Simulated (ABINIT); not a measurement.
# AlP (F-43m) in ABINIT: single point with PBE

Aim: the single point of AlP with PBE.

Program: ABINIT 10.8.3 (patched build). These are calculated values, not measurements. Logs are shortened: lines on timing, memory, paths and dates and some standing lists are left out, and cuts for length are marked. The log counts tension as positive stress, the text compression.

**Measured values to compare with.**

A printed reference work, data compilation reports, for a bulk crystal of AlP at 4.2 K: band gap 2.505 eV (indirect).

How close the calculation comes is told below.

### Step 1. The structure

Symmetry: F-43m, No. 216, cubic system. Conventional cell: a = 5.451 Å, b = 5.451 Å, c = 5.451 Å, α = 90.00°, β = 90.00°, γ = 90.00°. P (site symmetry -43m) has 4 Al at 2.36 Å as nearest neighbours. Al (site symmetry -43m) has 4 P at 2.36 Å as nearest neighbours.

### Step 2. Single point, PBE

run.abi

```
# Pseudopotentials
pp_dirpath "./"
pseudos "P.upf, Al.upf"

# Structure
acell 3*1.0 Angstrom
rprim
     0.0000000000     2.7255000000     2.7255000000
     2.7255000000     0.0000000000     2.7255000000
     2.7255000000     2.7255000000     0.0000000000
ntypat 2
znucl 15 13
natom 2
typat 1 2
xred
     0.7500000000     0.7500000000     0.7500000000
     0.0000000000     0.0000000000     0.0000000000

# Plane-wave basis
ecut 435.382180 eV

# k points
kptopt 1
ngkpt 6 6 6
nshiftk 1
shiftk 0.0 0.0 0.0

# Exchange and correlation
ixc 11

# Bands and occupations
nband 8
occopt 3
tsmear 0.05 eV

# SCF cycle
nstep 100
tolvrs 1.0e-10

# Output
iomode 3
prtwf 0
prteig 0
prtebands 0
enunit 1
prtvol 2
prtden 1
prtvha 1
prtvclmb 1
prtpot 1
prtelf 1
```

Potentials or basis: PseudoDojo NC SR PBE v0.4.1 standard.

The run is started by

```
$ mpirun --bind-to none -np 4 abinit run.abi > log 2>&1
```

run.abo:

```text
.Version 10.8.3 of ABINIT
 Symmetries : space group F-4 3 m (#216); Bravais cF (face-center cubic)
================================================================================
 Values of the parameters that define the memory need of the present run
     intxc =       0    ionmov =       0      iscf =       7    lmnmax =       6
     lnmax =       6     mgfft =      30  mpssoang =       3    mqgrid =    3001
     natom =       2  nloc_mem =       1    nspden =       1   nspinor =       1
    nsppol =       1      nsym =      24    n1xccc =    2501    ntypat =       2
    occopt =       3   xclevel =       2
       mpw =         853          nfft =       27000          nkpt =          16
================================================================================
================================================================================

--------------------------------------------------------------------------------
------------- Echo of variables that govern the present computation ------------
--------------------------------------------------------------------------------
 -outvars: echo values of preprocessed input variables --------
            acell      1.8897261259E+00  1.8897261259E+00  1.8897261259E+00 Bohr
              amu      3.09737620E+01  2.69815390E+01
             ecut      1.60000000E+01 Hartree
           enunit           1
              ixc          11
         kptrlatt        6    0    0      0    6    0      0    0    6
          kptrlen      4.37030052E+01
            natom           2
            nband           8
            ngfft          30      30      30
             nkpt          16
            nstep         100
             nsym          24
           ntypat           2
           occopt           3
        prtebands           0
           prteig           0
           prtelf           1
           prtpot           1
         prtvclmb           1
           prtvha           1
           prtvol           2
            prtwf           0
            rprim      0.0000000000E+00  2.7255000000E+00  2.7255000000E+00
                       2.7255000000E+00  0.0000000000E+00  2.7255000000E+00
                       2.7255000000E+00  2.7255000000E+00  0.0000000000E+00
          spgroup         216
           tolvrs      1.00000000E-10
           tsmear      1.83746611E-03 Hartree
            typat      1  2
           xangst      4.0882500000E+00  4.0882500000E+00  4.0882500000E+00
                       0.0000000000E+00  0.0000000000E+00  0.0000000000E+00
            xcart      7.7256728342E+00  7.7256728342E+00  7.7256728342E+00
                       0.0000000000E+00  0.0000000000E+00  0.0000000000E+00
             xred      7.5000000000E-01  7.5000000000E-01  7.5000000000E-01
                       0.0000000000E+00  0.0000000000E+00  0.0000000000E+00
            znucl       15.00000   13.00000

================================================================================

 chkinp: Checking input parameters for consistency.

================================================================================
== DATASET  1 ==================================================================

--- !DatasetInfo
iteration_state: {dtset: 1, }
dimensions: {natom: 2, nkpt: 16, mband: 8, nsppol: 1, nspinor: 1, nspden: 1, mpw: 853, }
cutoff_energies: {ecut:  16.0, pawecutdg:  -1.0, }
electrons: {nelect:   8.00000000E+00, charge:   0.00000000E+00, occopt:   3.00000000E+00, tsmear:   1.83746611E-03, }
meta: {optdriver: 0, ionmov: 0, optcell: 0, iscf: 7, paral_kgb: 0, }
...

[... 124 lines left out ...]
  -0.3333  0.1667  0.0000    1  2.89318E-07 kpt; spin; max resid(k); each band:
  2.40E-16 7.00E-16 6.71E-16 1.35E-16 1.02E-15 7.48E-15 4.50E-14 2.89E-07
  -0.1667  0.1667  0.0000    1  8.62684E-09 kpt; spin; max resid(k); each band:
  3.73E-16 4.25E-16 4.46E-16 1.34E-16 4.02E-15 8.38E-14 1.62E-13 8.63E-09
   0.3333  0.3333  0.0000    1  1.72216E-08 kpt; spin; max resid(k); each band:
  2.95E-16 8.33E-16 1.50E-16 1.48E-16 5.58E-16 1.13E-15 3.04E-12 1.72E-08
   0.5000  0.3333  0.0000    1  2.97271E-13 kpt; spin; max resid(k); each band:
  1.21E-16 9.15E-16 7.57E-16 1.27E-16 5.95E-16 1.55E-15 3.39E-14 2.97E-13
  -0.3333  0.3333  0.0000    1  6.62604E-09 kpt; spin; max resid(k); each band:
  8.47E-17 4.76E-16 1.39E-15 7.37E-17 9.14E-16 2.51E-14 6.96E-10 6.63E-09
   0.5000  0.5000  0.0000    1  1.22606E-05 kpt; spin; max resid(k); each band:
  3.85E-18 1.24E-15 1.37E-16 1.28E-16 9.44E-17 1.37E-15 1.48E-08 1.23E-05
   0.5000  0.3333  0.1667    1  8.98446E-09 kpt; spin; max resid(k); each band:
  2.49E-16 6.28E-16 7.82E-16 3.61E-16 3.47E-16 1.77E-15 3.69E-15 8.98E-09
  -0.3333  0.3333  0.1667    1  1.79058E-10 kpt; spin; max resid(k); each band:
  1.06E-16 6.88E-16 1.35E-15 3.32E-16 4.67E-16 1.53E-15 2.22E-13 1.79E-10
  -0.3333  0.5000  0.1667    1  9.12205E-15 kpt; spin; max resid(k); each band:
  2.76E-17 7.98E-16 1.53E-15 5.29E-17 9.70E-17 1.97E-15 5.80E-16 9.12E-15
 reduced coordinates (array xred) for    2 atoms
       0.750000000000      0.750000000000      0.750000000000
       0.000000000000      0.000000000000      0.000000000000
 rms dE/dt=  0.0000E+00; max dE/dt=  0.0000E+00; dE/dt below (all hartree)
    1       0.000000000000      0.000000000000      0.000000000000
    2       0.000000000000      0.000000000000      0.000000000000

 cartesian coordinates (angstrom) at end:
    1      4.08825000000000     4.08825000000000     4.08825000000000
    2      0.00000000000000     0.00000000000000     0.00000000000000

 cartesian forces (hartree/bohr) at end:
    1     -0.00000000000000    -0.00000000000000    -0.00000000000000
    2     -0.00000000000000    -0.00000000000000    -0.00000000000000
 frms,max,avg= 0.0000000E+00 0.0000000E+00   0.000E+00  0.000E+00  0.000E+00 h/b

 cartesian forces (eV/Angstrom) at end:
    1     -0.00000000000000    -0.00000000000000    -0.00000000000000
    2     -0.00000000000000    -0.00000000000000    -0.00000000000000
 frms,max,avg= 0.0000000E+00 0.0000000E+00   0.000E+00  0.000E+00  0.000E+00 e/A
 length scales=  1.889726125908  1.889726125908  1.889726125908 bohr
              =  1.000000000000  1.000000000000  1.000000000000 angstroms
 Fermi (or HOMO) energy (eV) =   4.65944   Average Vxc (eV)=  -9.07842
 Eigenvalues (   eV  ) for nkpt=  16  k points:
 kpt#   1, nband=  8, wtk=  0.00463, kpt=  0.0000  0.0000  0.0000 (reduced coord)
  -7.66274    3.87598    3.87598    3.87598    7.20045    8.44186    8.44186    8.44186
 kpt#   2, nband=  8, wtk=  0.03704, kpt=  0.1667  0.0000  0.0000 (reduced coord)
  -7.35794    1.99855    3.63229    3.63229    7.51711    8.87909    8.87909    9.55775
 kpt#   3, nband=  8, wtk=  0.03704, kpt=  0.3333  0.0000  0.0000 (reduced coord)
  -6.56387   -0.47862    3.25910    3.25910    6.94133    8.92514    8.92514   11.82800
 kpt#   4, nband=  8, wtk=  0.01852, kpt=  0.5000  0.0000  0.0000 (reduced coord)
  -5.97218   -1.67781    3.10870    3.10870    6.70270    8.69375    8.69375   12.15998
 kpt#   5, nband=  8, wtk=  0.02778, kpt=  0.1667  0.1667  0.0000 (reduced coord)
  -7.25519    2.17787    3.12530    3.12530    7.47120    8.57903    9.75159    9.75159
 kpt#   6, nband=  8, wtk=  0.11111, kpt=  0.3333  0.1667  0.0000 (reduced coord)
  -6.61144    0.26070    2.53500    2.69535    7.27940    8.84333    9.66932   10.30432
 kpt#   7, nband=  8, wtk=  0.11111, kpt=  0.5000  0.1667  0.0000 (reduced coord)
  -5.85197   -1.32018    1.86670    2.67031    7.19766    8.97122    9.81564   11.29882
 kpt#   8, nband=  8, wtk=  0.11111, kpt= -0.3333  0.1667  0.0000 (reduced coord)
  -6.06567   -0.92118    1.63899    3.04906    7.62426    9.00861    9.52769   11.62318
 kpt#   9, nband=  8, wtk=  0.05556, kpt= -0.1667  0.1667  0.0000 (reduced coord)
  -6.88146    0.81955    2.24174    3.56786    8.23389    8.93073    9.19400   10.05676
 kpt#  10, nband=  8, wtk=  0.02778, kpt=  0.3333  0.3333  0.0000 (reduced coord)
  -6.17107   -0.15037    2.13728    2.13728    6.08874    7.06339   12.34946   12.34946
 kpt#  11, nband=  8, wtk=  0.11111, kpt=  0.5000  0.3333  0.0000 (reduced coord)
  -5.53020   -1.05350    1.10128    2.02079    6.14667    7.78169   12.32508   12.44466
 kpt#  12, nband=  8, wtk=  0.05556, kpt= -0.3333  0.3333  0.0000 (reduced coord)
  -5.47122   -1.03489    0.32654    2.39960    6.70243   10.28731   11.46674   11.70359
 kpt#  13, nband=  8, wtk=  0.01389, kpt=  0.5000  0.5000  0.0000 (reduced coord)
  -5.30489   -1.45072    1.76020    1.76020    5.44050    6.34433   14.97722   14.97795
 kpt#  14, nband=  8, wtk=  0.11111, kpt=  0.5000  0.3333  0.1667 (reduced coord)
  -5.93464   -0.56004    1.18635    2.27618    7.73176    8.71993    9.39059   12.11497
 kpt#  15, nband=  8, wtk=  0.11111, kpt= -0.3333  0.3333  0.1667 (reduced coord)
  -5.47033   -1.13145    0.73069    1.88187    7.92635    8.85874   10.78006   11.54182
 kpt#  16, nband=  8, wtk=  0.05556, kpt= -0.3333  0.5000  0.1667 (reduced coord)
  -5.26737   -1.18112    0.94995    1.19208    7.18873    8.19681   11.54437   11.89751
 Total charge density [el/Bohr^3]
)     Maximum=    1.2356E-01  at reduced coord.    0.8000    0.8333    0.8333
)Next maximum=    1.2356E-01  at reduced coord.    0.5333    0.8333    0.8333
)     Minimum=    1.5021E-03  at reduced coord.    0.0000    0.0000    0.0000
)Next minimum=    3.0068E-03  at reduced coord.    0.2667    0.2333    0.2333
   Integrated=    8.0000E+00

--- !EnergyTerms
iteration_state     : {dtset: 1, }
comment             : Components of total free energy in Hartree
kinetic             :  3.40177514558338E+00
hartree             :  9.20128462639067E-01
xc                  : -3.15381756410459E+00
Ewald energy        : -8.73435525365249E+00
psp_core            :  3.55436275216982E-01
local_psp           : -3.48570548098496E+00
non_local_psp       :  1.40860009353926E+00
internal            : -9.28793832176335E+00
'-kT*entropy'       : -2.81284934828066E-10
total_energy        : -9.28793832204464E+00
total_energy_eV     : -2.52737677110005E+02
band_energy         : -1.71029543057621E-01
...

 Cartesian components of stress tensor (hartree/bohr^3)
  sigma(1 1)= -8.74244266E-05  sigma(3 2)=  0.00000000E+00
  sigma(2 2)= -8.74244266E-05  sigma(3 1)=  0.00000000E+00
  sigma(3 3)= -8.74244266E-05  sigma(2 1)=  0.00000000E+00

-Cartesian components of stress tensor (GPa)         [Pressure=  2.5721E+00 GPa]
- sigma(1 1)= -2.57211543E+00  sigma(3 2)=  0.00000000E+00
- sigma(2 2)= -2.57211543E+00  sigma(3 1)=  0.00000000E+00
- sigma(3 3)= -2.57211543E+00  sigma(2 1)=  0.00000000E+00

== END DATASET(S) ==============================================================
================================================================================

 -outvars: echo values of variables after computation  --------
            acell      1.8897261259E+00  1.8897261259E+00  1.8897261259E+00 Bohr
           etotal     -9.2879383220E+00
            fcart     -0.0000000000E+00 -0.0000000000E+00 -0.0000000000E+00
                      -0.0000000000E+00 -0.0000000000E+00 -0.0000000000E+00
            rprim      0.0000000000E+00  2.7255000000E+00  2.7255000000E+00
                       2.7255000000E+00  0.0000000000E+00  2.7255000000E+00
                       2.7255000000E+00  2.7255000000E+00  0.0000000000E+00
           strten     -8.7424426625E-05 -8.7424426625E-05 -8.7424426625E-05
                       0.0000000000E+00  0.0000000000E+00  0.0000000000E+00
           xangst      4.0882500000E+00  4.0882500000E+00  4.0882500000E+00
                       0.0000000000E+00  0.0000000000E+00  0.0000000000E+00
             xred      7.5000000000E-01  7.5000000000E-01  7.5000000000E-01
                       0.0000000000E+00  0.0000000000E+00  0.0000000000E+00
 Calculation completed.
```

Wall time 2.6 s (4 MPI ranks of Arm Neoverse V1, shared host); peak memory 0.24 GiB.

What came out:

```yaml
Free_energy: -252.7377 eV
Pressure: 2.6 GPa
Band_gap_on_the_k_mesh: 1.56 eV, indirect (least direct gap 3.32 eV)
Valence_electrons_inside_the_program's_atomic_spheres: P 2.85; Al 0.92
```

### Step 3. How close it comes

Step 2. A measured gap of AlP is 2.505 eV (indirect; 4.2 K; a printed reference work, data compilation); the calculated 1.56 eV misses it by -0.94 eV. The value is that of PBE on a finite k mesh, which can miss the band edges, without temperature or zero-point motion. Semilocal functionals fall short of measured gaps as a rule.
